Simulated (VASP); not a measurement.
Crystal: Ti2O.

```
Ti O
1.0
     2.91940    0.00000    0.00000
    -1.45970    2.52827    0.00000
     0.00000    0.00000    4.71300
Ti O
2 1
Direct
  0.33333 0.66667 0.72126
  0.66667 0.33333 0.27874
  0.00000 0.00000 0.00000
```

- Program: VASP 6.6.1
- Task: single point
- Functional: PBE
- Potentials or basis: VASP PAW PBE potentials, release 64 (Ti_sv, O)
- Cutoff: 520 eV
- k mesh: 10 × 10 × 6
- Occupations: fermi-dirac, width 0.05 eV
- Spin: no spin polarisation

On this cell: pressure 12.1 GPa; largest force 1.061 eV/Å; band gap on the k mesh none (metal or under the smearing width).

The same run follows on a disturbed copy (atoms moved at random, drawn with an rms of 0.05 Å):

```
Ti O
1.0
     2.91940    0.00000    0.00000
    -1.45970    2.52827    0.00000
     0.00000    0.00000    4.71300
Ti O
2 1
Direct
  0.34209 0.66171 0.72915
  0.67207 0.34325 0.28370
  0.01266 0.01127 0.00122
```

Problem. What changes?

Solution. The energy (extrapolated to zero smearing) moves by -1.2 meV/atom; pressure 12.2 GPa; largest force 1.068 eV/Å; band gap on the k mesh none (metal or under the smearing width).

Forces in eV/Å, atoms in the order of the input:
```
Ti  -0.080  0.216  0.724
Ti   0.110 -0.005 -1.062
O   -0.030 -0.211  0.338
```

Stress tensor (GPa, compression positive):
```
10.58 -0.30  0.10
-0.30 10.20 -0.33
 0.10 -0.33 15.83
```

Caveats: semilocal functionals often make such compounds metallic where correlation or magnetic order opens a gap, which also shifts bond lengths; forces of over 1 eV/Å show positions far from the minimum, so gaps and moduli don't describe the material at rest (some runs).

Time and hardware: of two timed runs behind this (PBE single point; inputs of 3 atoms), the shorter took 31 s of wall time and the longer 2.9 min, on one MPI rank of AMD EPYC 9R45 (Zen 5). Launch command: `mpirun -np 1 vasp_std > vasp.out`. The hosts were shared with other jobs.
